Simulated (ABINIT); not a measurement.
# LaS (Fm-3m) in ABINIT: a run that goes wrong, beside a sound one

A flawed run on LaS and a sound one for comparison.

Program: ABINIT 10.8.3 (patched build). These are calculated values, not measurements. Logs are shortened: lines on timing, memory, paths and dates and some standing lists are left out, and cuts for length are marked. The log counts tension as positive stress, the text compression.

## 1. The crystal as given

The structure is cubic, space group Fm-3m (No. 225). The conventional cell has a = 5.854 Å, b = 5.854 Å, c = 5.854 Å, α = 90.00°, β = 90.00°, γ = 90.00°. La (site symmetry m-3m) is surrounded by 6 S at 2.93 Å. Around S (site symmetry m-3m) lie 6 La at 2.93 Å.

## 2. A run with an altered input

File run.abi:

```
# Pseudopotentials
pp_dirpath "./"
pseudos "La.GGA_PBE-dft.xml, S.GGA_PBE-dft.xml"

# Structure
acell 3*1.0
rprim
     0.0000000000     5.5312283668     5.5312283668
     5.5312283668     0.0000000000     5.5312283668
     5.5312283668     5.5312283668     0.0000000000
ntypat 2
znucl 57 16
natom 2
typat 1 2
xred
     0.0000000000     0.0000000000     0.0000000000
     0.5000000000     0.5000000000     0.5000000000

# Plane-wave basis
ecut 18.0
pawecutdg 36.0

# k points
kptopt 1
ngkpt 1 1 1
nshiftk 1
shiftk 0.0 0.0 0.0

# Exchange and correlation
ixc -497498
usekden 1
pawxcdev 0

# Bands and occupations
nband 16
occopt 3
tsmear 0.00183747

# SCF cycle
nstep 80
tolvrs 1.0e-7

# Output
iomode 3
prtwf 0
prtden 0
prteig 0
prtebands 0
enunit 2
```

Potentials or basis: unnamed-code PAW PBE default generated set, frozen core.

Command:

```bash
$ mpirun --bind-to none -np 4 abinit run.abi > log 2>&1
```

run.abo:

```text
[... set-up lines left out ...]
 ETOT  1  -13.720462098446    -1.372E+01 4.749E-01 7.479E+00
 ETOT  2  -13.624553261283     9.591E-02 4.245E-02 1.301E+00
 ETOT  3  -13.623844589719     7.087E-04 2.273E-02 2.918E-01
 ETOT  4  -13.624285186077    -4.406E-04 1.700E-03 1.500E-02
 ETOT  5  -13.624427913997    -1.427E-04 1.046E-03 5.167E-04
 ETOT  6  -13.624438224625    -1.031E-05 8.939E-05 3.401E-05
 ETOT  7  -13.624438639160    -4.145E-07 3.193E-05 2.650E-06
 ETOT  8  -13.624438644216    -5.056E-09 2.730E-06 2.545E-07
[... 148 lines left out ...]
            fcart     -0.0000000000E+00 -0.0000000000E+00 -0.0000000000E+00
                      -0.0000000000E+00 -0.0000000000E+00 -0.0000000000E+00
            rprim      0.0000000000E+00  5.5312283668E+00  5.5312283668E+00
                       5.5312283668E+00  0.0000000000E+00  5.5312283668E+00
                       5.5312283668E+00  5.5312283668E+00  0.0000000000E+00
           strten     -9.3438865600E-04 -9.3438865600E-04 -9.3438865600E-04
                       0.0000000000E+00  0.0000000000E+00  0.0000000000E+00
           xangst      0.0000000000E+00  0.0000000000E+00  0.0000000000E+00
                       2.9269999980E+00  2.9269999980E+00  2.9269999980E+00
             xred      0.0000000000E+00  0.0000000000E+00  0.0000000000E+00
                       5.0000000000E-01  5.0000000000E-01  5.0000000000E-01
 Calculation completed.
```

Wall time 35 s (4 MPI ranks of Arm Neoverse V2, shared host); peak memory 0.96 GiB.

Self-consistency was reached. The input was made wrong on purpose: single k point (ngkpt = 1 × 1 × 1). The program ran through all the same, so the numbers look like a result but aren't the crystal's properties.

## 3. Single point, r2SCAN

run.abi: that of step 2 with these lines changed.

```diff
@@ -24,3 +24,3 @@
 kptopt 1
-ngkpt 1 1 1
+ngkpt 8 8 8
 nshiftk 1
@@ -39,3 +39,3 @@
 # SCF cycle
-nstep 80
+nstep 100
 tolvrs 1.0e-7
```

Potentials or basis: unnamed-code PAW PBE default generated set, frozen core.

Command:

```bash
$ mpirun --bind-to none -np 4 abinit run.abi > log 2>&1
```

It took 48 s on 4 MPI ranks of Arm Neoverse V2, shared host; peak memory 0.96 GiB.

It converged, with:

- Free energy: -378.5717 eV
- Pressure: 1.5 GPa
- Band gap on the k mesh: none (metal or under the smearing width)
- Valence electrons inside the program's atomic spheres: La 8.25; S 5.48

Levels at points of the mesh, in eV from the Fermi level:
| k point | band 4 | band 5 | band 6 | band 7 | band 8 | band 9 | band 10 | band 11 | band 12 | band 13 |
| --- | --- | --- | --- | --- | --- | --- | --- | --- | --- | --- |
| (0.00, 0.00, 0.00) | -17.47 | -14.78 | -3.69 | -3.69 | -3.69 | 0.18 | 0.18 | 0.18 | 1.20 | 1.20 |
| (0.50, 0.00, 0.00) | -17.52 | -13.19 | -6.16 | -5.19 | -5.19 | 1.26 | 1.68 | 1.68 | 2.05 | 2.05 |
| (0.50, 0.50, 0.00) | -17.74 | -14.69 | -4.09 | -3.73 | -3.73 | -1.93 | 1.89 | 1.90 | 2.03 | 2.03 |

Caveat: totals of a meta-GGA on PAW files have another zero than those of a GGA; the PAW data sets were made with another functional, which shifts forces and pressure a little. The run has no spin-orbit coupling, so splittings on La are missing.
